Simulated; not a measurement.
# TiS2: lattice vibrations and screening

This session takes TiS2 and sets out to relax the cell, relax to small forces and stress, get the zone-centre modes and read the electric field gradients at the nuclei.

Computed with an electronic-structure code (DFT PBE, scalar-relativistic, plane waves, PAW, unless a step's input says otherwise).

## (1) The starting structure

It takes space group Fd-3m (No. 227, cubic). Conventional cell: a = 9.808 Å, b = 9.808 Å, c = 9.808 Å, α = 90.00°, β = 90.00°, γ = 90.00°. Ti (site symmetry -3m) is surrounded by 6 S at 2.43 Å. S (site symmetry 3m) has 3 Ti at 2.43 Å as nearest neighbours.

As a file:

```
Ti S
1.0
     0.00000    4.90424    4.90424
     4.90424    0.00000    4.90424
     4.90424    4.90424    0.00000
Ti S
4 8
Cartesian
  3.6782 3.6782 1.2261
  3.6782 1.2261 3.6782
  1.2261 3.6782 3.6782
  1.2261 1.2261 1.2261
  3.6529 3.6529 3.6529
  8.6077 6.1050 6.1050
  6.1050 6.1050 8.6077
  6.1050 8.6077 6.1050
  8.6077 8.6077 8.6077
  3.6529 6.1556 6.1556
  6.1556 3.6529 6.1556
  6.1556 6.1556 3.6529
```

Source of the structure: the Materials Project (structure only).

## (2) Quick check of gap, pressure and forces

input.yaml

```yaml
crystal:
  lattice:
    - [0.0, 4.9042396608, 4.9042396608]
    - [4.9042396608, 0.0, 4.9042396608]
    - [4.9042396608, 4.9042396608, 0.0]
  atoms:
    - { symbol: Ti, position: [0.125, 0.125, 0.625], spin: 1.0 }
    - { symbol: Ti, position: [0.125, 0.625, 0.125], spin: 1.0 }
    - { symbol: Ti, position: [0.625, 0.125, 0.125], spin: 1.0 }
    - { symbol: Ti, position: [0.125, 0.125, 0.125], spin: 1.0 }
    - { symbol: S, position: [0.37242095, 0.37242095, 0.37242095] }
    - { symbol: S, position: [0.36726285, 0.87757905, 0.87757905] }
    - { symbol: S, position: [0.87757905, 0.87757905, 0.36726285] }
    - { symbol: S, position: [0.87757905, 0.36726285, 0.87757905] }
    - { symbol: S, position: [0.87757905, 0.87757905, 0.87757905] }
    - { symbol: S, position: [0.88273715, 0.37242095, 0.37242095] }
    - { symbol: S, position: [0.37242095, 0.88273715, 0.37242095] }
    - { symbol: S, position: [0.37242095, 0.37242095, 0.88273715] }
basis:
  ecutwfc: 420
kpoints:
  mp_grid: { grid: [4, 4, 4] }
hamiltonian:
  xc: pbe
scf:
  occupations: { method: gaussian, width: 0.1 }
  lower_state_search: "off"
output:
  forces: true
  stress: true
  eigenvalues: true
  populations: true
magnetization:
  spin_polarized: true
```

On the command line:

```
$ dft run input.yaml --threads 8 --pin off --max-ram 22528MiB --backend cpu --events-out ev --progress --plain --runs-dir out
```

Standard output (excerpt; [...] marks lines left out):

```text
[...]
SCF converged after 17 iterations
Magnetization: -0.0000 μB (48.0000 up, 48.0000 down)
Absolute magnetization: 0.0000 μB (∫|ρ↑−ρ↓|, with the PAW one-centre terms)
Spin contamination: 0.0000 ħ² per cell (⟨S²⟩ above its minimum at these occupations)
[...]
Free energy (F): -17230.509976 eV
[...]
E sigma→0 (E₀):  -17230.508213 eV
Entropy (-TS):   -0.003527 eV (-0.294 meV/atom)
Fermi energy:    7.374415 eV
[...]
--- Forces (eV/Å), atoms counted from 1 ---
  atom   1  Ti     0.00000000    -0.00000000     0.00000000
  atom   2  Ti     0.00000000     0.00000000    -0.00000000
  atom   3  Ti     0.00000000     0.00000000    -0.00000000
[...]
--- Stress (GPa, compression-positive) ---
        0.738094       0.000000      -0.000000
        0.000000       0.738094       0.000000
       -0.000000       0.000000       0.738094
  P = ⅓ Tr σ = 0.7381 GPa (7.381 kbar)
--- Band table (eV; the first three rows and the last of 16) ---
[...]
--- Löwdin populations: 12 sites ---
  site symbol       q [e]    m [muB]
     0     Ti     11.2011    -0.0000
     1     Ti     11.2011    -0.0000
     2     Ti     11.2011    -0.0000
     3     Ti     11.2011    -0.0000
     4      S      6.3246     0.0000
     5      S      6.3246     0.0000
     6      S      6.3246     0.0000
     7      S      6.3246     0.0000
     8      S      6.3246     0.0000
     9      S      6.3246     0.0000
    10      S      6.3246     0.0000
    11      S      6.3246     0.0000
  spilling = 0.006236 (of n_electrons = 96.000000)
```

It took 5.6 s on 8 threads of an Arm CPU, shared host; peak memory 0.96 GiB.

By site:

| atom | Löwdin electrons |
| --- | --- |
| Ti1 | 11.20 |
| Ti2 | 11.20 |
| Ti3 | 11.20 |
| Ti4 | 11.20 |
| S5 | 6.32 |
| S6 | 6.32 |
| S7 | 6.32 |
| S8 | 6.32 |
| S9 | 6.32 |
| S10 | 6.32 |
| S11 | 6.32 |
| S12 | 6.32 |

The Löwdin counts miss 0.60 of the 96 electrons, which the atomic orbitals do not span, so they are no charges.

From the probe: pressure 0.7 GPa, largest force 0.10 eV/Å, gap on this mesh none (metal). By this gap the next run takes a mesh of 6×6×6.

(Continued in part 2 of 4.)
